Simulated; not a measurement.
RbFeF3:

```xyz
5
Lattice="4.2207 0.0000 0.0000 0.0000 4.2207 0.0000 0.0000 0.0000 4.2207" Properties=species:S:1:pos:R:3 pbc="T T T"
Rb    0.0000    0.0000    0.0000
Fe    2.1103    2.1103    2.1103
F     2.1103    2.1103    0.0000
F     2.1103    0.0000    2.1103
F     0.0000    2.1103    2.1103
```

The cell comes from a database or a generator and needn't be the stable form of this composition.

Below is the output of the program for this cell. Logs are shortened: lines on timing, memory, paths and dates and some standing lists are left out, and cuts for length are marked.

```text
Warning: RAYON_NUM_THREADS=2 ignored (pool sized by the plan → 2); use --threads N
Engine: dft, aarch64-unknown-linux-gnu
Pseudopotentials: kind: paw
Pseudopotential: Rb, paw, valence charge 9, recommended cutoff 420 eV (normal), Rb.paw
Pseudopotential: Fe, paw, valence charge 16, recommended cutoff 420 eV (normal), Fe.paw
Pseudopotential: F, paw, valence charge 7, recommended cutoff 420 eV (normal), F.paw
Functional definition: PBE
  parameter kappa = 0.804
  parameter beta = 0.06672455060314922
  exchange = pbe_x(kappa = kappa, mu = beta*pi^2/3)
  correlation = pbe_c(beta = beta)
Crystal: 5 atoms, lattice volume = 75.189 Å³
Basis set: ecut = 420 eV, 1419 PW (Γ), exchange–correlation on 60×60×60 points (8 copies of the dense FFT grid, shifted against one another)
Bands: 30, of which v1, the nominal top of the filled ones, is band 23 counted from 1 (22 counted from 0)
Symmetry: 48 space group operations
Space group: Pm-3m (ITA 221), of the structure as read, at distance tolerance 4.2e-5 Å
Magnetic group: BNS 221.92 (UNI 1594), of the structure as read, at distance tolerance 4.2e-5 Å
k-points: 10 of 125
Non-local potential: Rb, projectors of the file, l = 0: 3, l = 1: 2, l = 2: 2
Non-local potential: Fe, projectors of the file, l = 0: 3, l = 1: 2, l = 2: 3, l = 3: 1
Non-local potential: F, projectors of the file, l = 0: 2, l = 1: 2, l = 2: 1
PAW form: soft (Blöchl's): semilocal exchange-correlation on the pseudo side does not see the compensation charge
PAW one-centre angular grid: Rb, 110 points (default); XC on 64 Gauss nodes
PAW one-centre angular grid: Fe, 590 points (default); XC on 64 Gauss nodes
PAW one-centre angular grid: F, 110 points (default); XC on 64 Gauss nodes
Initial density: superposition of atomic densities (chi_scale 0.1, normalization cell, long waves kept (reshape's long-wave potential 0.00 eV rms))
Starting moments: Σ|m| = 3 μB on 1 of 5 sites
Initial wavefunctions: pseudopotential atomic-orbital guess
Functional: x = pbe(κ = 0.804, μ = 0.2195149727645171), c = pbe(β = 0.06672455060314922)
[... 84 lines left out ...]
  E_vxc        = -590.347691  (∫ρ·V_xc dr)
  E_paw        = -4592.193359  (= ΣΔE_a)
  E_vpaw       = -543.086633  (= ΣTr[D̂ρ^β])
  E_aug_tail   = 0.006487  (compensation charges beyond the density's cutoff)
  E_ewald      = -3517.749083
  E_smearing   = -0.037345  (= −TS)
  E_closure    = 0.000000  (closes the sum)
  Σ components = -10175.976400   (vs F -10175.976400, Δ=0.00e0)
--- Forces (eV/Å), atoms counted from 1 ---
  atom   1  Rb     0.00000000     0.00000000    -0.00000000
  atom   2  Fe    -0.00000000     0.00000000     0.00000000
  atom   3  F     -0.00000000    -0.00000000     0.00000000
  atom   4  F      0.00000000     0.00000000     0.00000000
  atom   5  F      0.00000000    -0.00000000     0.00000000
  max |Σ_I F_I| component: 3.27e-29 eV/Å
--- Stress (GPa, compression-positive) ---
       -0.018601      -0.000000      -0.000000
       -0.000000      -0.018601      -0.000000
       -0.000000      -0.000000      -0.018601
  P = ⅓ Tr σ = -0.0186 GPa (-0.186 kbar)
--- Band table (eV; the first three rows and the last of 20) ---
  k-point 0 ↑: bands = ["-81.9917", "-48.0600", "-48.0600", "-48.0600", "-18.9793", "-16.5875", "-16.2381", "-16.2381", "-3.0847", "-3.0847", "-3.0847", "1.1016", "1.1016", "1.1016", "2.6112", "2.6112", "2.6112", "2.8660", "2.8660", "2.8660", "4.4399", "4.4399", "4.4399", "4.6002", "4.6002", "9.2552", "13.0244", "13.0244", "15.3674", "15.8994"]
  k-point 1 ↑: bands = ["-81.9918", "-48.0603", "-48.0600", "-48.0600", "-18.9592", "-16.5717", "-16.2572", "-16.2365", "-3.0888", "-3.0502", "-3.0502", "0.7621", "1.1040", "1.1040", "2.4539", "2.4539", "2.4713", "2.5473", "2.7638", "2.7638", "4.4441", "4.6014", "4.6610", "4.6610", "5.0811", "9.9356", "13.3287", "13.4083", "15.4142", "15.7608"]
  k-point 2 ↑: bands = ["-81.9918", "-48.0608", "-48.0600", "-48.0600", "-18.9259", "-16.5497", "-16.2847", "-16.2339", "-3.0944", "-2.9923", "-2.9923", "0.2757", "1.1045", "1.1045", "2.0653", "2.2162", "2.2162", "2.4477", "2.6496", "2.6496", "4.4508", "4.6031", "4.9553", "4.9553", "5.5744", "11.5103", "13.1497", "13.8692", "15.5839", "15.5839"]
  k-point 9 ↓: bands = ["-77.8157", "-43.9763", "-43.9763", "-43.9763", "-18.8751", "-16.1907", "-16.1458", "-16.1458", "-3.3291", "-3.3291", "-3.2728", "-0.0511", "1.4415", "1.4415", "1.9149", "2.0505", "2.0505", "3.1286", "3.1286", "3.1747", "8.3062", "8.3151", "8.3151", "10.0876", "10.0876", "13.1133", "13.4669", "13.4669", "16.4565", "16.6274"]
--- Relaxed structure (3 steps of the walk, 3 accepted, 1 SCFs on fresh bases) ---
  F+E_penalty+E_count = -10175.97639978 eV   max|allowed force component| = 1.659e-29 eV/Å   (the final SCF, on the basis selected at the relaxed cell)
  cell:  # Å, volume = 74.9644 Å³
    - [4.216495888980052, -5.216060266048763e-35, 1.6049416203226965e-35]
    - [-5.216060266048763e-35, 4.216495888980052, 0.0]
    - [1.6049416203226965e-35, 0.0, 4.216495888980052]
  atoms:
    - { symbol: Rb, position: [-4.93143585466766e-37, 1.3368350279050322e-38, 3.2678189364199473e-38] }
    - { symbol: Fe, position: [0.5, 0.5, 0.5] }
    - { symbol: F, position: [0.5, 0.5, -1.9309839173684315e-38] }
    - { symbol: F, position: [0.5, 5.792951750929445e-38, 0.5] }
    - { symbol: F, position: [4.1590422866273443e-38, 0.5, 0.5] }
```

What input gives this log?

Relaxation of cell and atoms with PBE, collinear spin, ferromagnetic start. The files as run (others can give the same):

input.yaml
```yaml
crystal:
  lattice:
    - [4.220695, 0.0, 0.0]
    - [0.0, 4.220695, 0.0]
    - [0.0, 0.0, 4.220695]
  atoms:
    - { symbol: Rb, position: [0.0, 0.0, 0.0] }
    - { symbol: Fe, position: [0.5, 0.5, 0.5], spin: 3.0 }
    - { symbol: F, position: [0.5, 0.5, 0.0] }
    - { symbol: F, position: [0.5, 0.0, 0.5] }
    - { symbol: F, position: [0.0, 0.5, 0.5] }
hamiltonian:
  xc: pbe
  pseudopotentials: { kind: paw }
magnetization:
  spin_polarized: true
kpoints:
  mp_grid: { grid: [5, 5, 5] }
scf:
  occupations: { method: fermi_dirac, width: 0.05 }
output:
  forces: true
  stress: true
  eigenvalues: true
  write_density: true
  write_potential: true
  elf: true
  volumetric_format: npy
relax:
  f_tol: 0.01
  max_steps: 40
  cell: { stress_tol: 0.05 }
```

Potentials or basis: built-in PAW.
Run with:
```console
$ dft run input.yaml --threads 2 --pin off --max-ram 5632MiB --backend cpu --events-out ev --progress --plain --runs-dir out
```

Caveat: the plane-wave basis is chosen anew once the cell has moved, so the energies of steps on either side of that aren't comparable; the pressure holds a Pulay correction of +0.5 GPa for the finite cutoff; a cell with one magnetic atom can't hold antiferromagnetic order, which such compounds often take; semilocal functionals often make such compounds metallic where correlation or magnetic order opens a gap, which also shifts bond lengths.

Cost: the PBE cell relaxation behind this (5 atoms in its input) took 6.3 s on 2 threads of Arm Neoverse V2, with a peak memory of 0.35 GiB. The host was shared, so the time is rough. The program was a development build.
